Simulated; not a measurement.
VO$_{2}$: a scan of SCF settings

We look at VO$_{2}$: a measured crystal structure (space group P2_1/c), with 12 atoms per cell. Sizeable forces remain on the atoms, so the positions aren't those of the computed minimum. The computed pressure is over 10 GPa in size, so the cell is far from the computed equilibrium volume. Source: COD entry 9009089, which need not be the ambient phase.

```
V O
1.0
     5.34887    0.00000    0.00000
     0.00000    4.51700    0.00000
    -2.29198    0.00000    4.86183
V O
4 8
Direct
  0.24200 0.02500 0.21700
  0.75800 0.52500 0.28300
  0.75800 0.97500 0.78300
  0.24200 0.47500 0.71700
  0.10000 0.79000 0.90000
  0.90000 0.29000 0.60000
  0.90000 0.21000 0.10000
  0.10000 0.71000 0.40000
  0.39000 0.31000 0.10000
  0.61000 0.81000 0.40000
  0.61000 0.69000 0.90000
  0.39000 0.19000 0.60000
```

Site labels below count the atoms in this order, from 1.

Level of theory: DFT, LDA, PAW, plane waves, scalar-relativistic (development build ahead of 0.2.0).

- Plane-wave cutoff: 420 eV
- k-point mesh: 4×4×4 (Γ-centred)
- Occupations: Fermi–Dirac smearing, 0.03 eV
- Spin: collinear, starting moments V1 2.00, V2 2.00, V3 -2.00, V4 -2.00 μB

Site moments are integrals over atomic spheres and don't add up to the total.

The starting density is a sum of atomic densities. β is the mixing step of the charge; the magnetisation has a step of its own, which the program sets unless it is named.

A semilocal functional without U tends to delocalise d and f electrons, and can give a metal where the real compound is an insulator. Only one magnetic start was run, with no search, so the state need not be the lowest.

Launched as:
```sh
dft run input.yaml --threads 2 --pin off --max-ram 5120MiB --backend cpu --events-out ev --progress --plain --runs-dir out
```

Machine: 2 threads of Arm Neoverse V1, with other jobs on the host.

Each row changes the named settings. The search for lower states is off throughout, and rows that name a mixer don't switch to direct minimisation unless they say so. “A, then B” is a new run with the settings A changed by B. Counts include iterations that the program adds to test a close or to solve more bands, and some failed runs stop two short of their limit.

```csv
settings,iteration limit,outcome,wall time (s),result against the default run
default SCF settings,default,converged in 34 iterations,100,reference
cutoff 30 eV,70,input refused,0.1,"inconsistent input (basis.ecutwfc, kpoints): the smallest per-k basis holds n_pw = 39 plane waves (k-point 10, counted from 0 among those solved) but the deck needs at least 51 band(s) per channel, [...]"
"one k-point (Gamma), no switch to direct minimisation",70,converged in 34 iterations,2.7,"free energy shifted by +230 meV/atom, forces change by up to 3.830 eV/Å, pressure -6.7 GPa against -10.2"
"Anderson, β 0.5, history 8, no preconditioner",70,converged in 30 iterations,74,the same free energy
"Gaussian smearing, width 2.0 eV",70,converged in 18 iterations,54,"free energy shifted by -491 meV/atom, zero-width estimate shifted by -74.2 meV/atom, so these numbers say nothing of the material, forces change by up to 1.694 eV/Å, pressure -2.3 GPa against -10.2"
unknown smearing fermi,default,input refused,0.02,YAML parse error: error: line 29 column 26: unknown occupation method `fermi` (expected fermi_dirac ∣ gaussian ∣ methfessel_paxton ∣ cold ∣ fixed ∣ tetrahedron ∣ [...]
fixed occupations,70,converged in 29 iterations,77,"free energy shifted by +8.4 meV/atom, zero-width estimate shifted by +6.8 meV/atom, but the bands overlap, so whole fillings don't suit this cell, forces change by up to 0.353 eV/Å, pressure -9.9 GPa against -10.2"
"cold smearing, width 0.8 eV",70,converged in 25 iterations,69,"free energy shifted by -47.6 meV/atom, zero-width estimate shifted by -15.5 meV/atom, so these numbers say nothing of the material, forces change by up to 0.500 eV/Å, pressure -8.9 GPa against -10.2"
"linear mixing, β 0.05, no preconditioner",70,not converged after 70 iterations,97,slow
"linear mixing, β 0.05, no preconditioner, then β raised to 0.5",70,not converged after 70 iterations,570,cycles
"linear mixing, β 0.05, no preconditioner, then a switch to direct minimisation allowed after 20 iterations, with a limit of 70",70,converged in 51 iterations,270,"a free energy 11.0 meV/atom lower (another state), forces change by up to 0.631 eV/Å, pressure -8.4 GPa against -10.2, moments V1 0.68, V2 0.68, V3 0.68, V4 0.68 μB against V1 0.00, V2 0.00, V3 0.00, V4 0.00"
"linear mixing, β 0.05, no preconditioner, then iteration limit raised to 200",200,not converged after 200 iterations,300,slow
"linear mixing, β 0.05, no preconditioner, then Kerker preconditioner added",70,not converged after 70 iterations,99,slow
```

With the default settings (MSR1 mixing, preconditioner Kerker) the run converges, non-magnetic, no gap on the k-mesh. At the default threshold and band count the same state takes 30 iterations at best (“Anderson, β 0.5, history 8, no preconditioner”) and 34 at worst (“default SCF settings”). 6 of 13 runs gave no result.
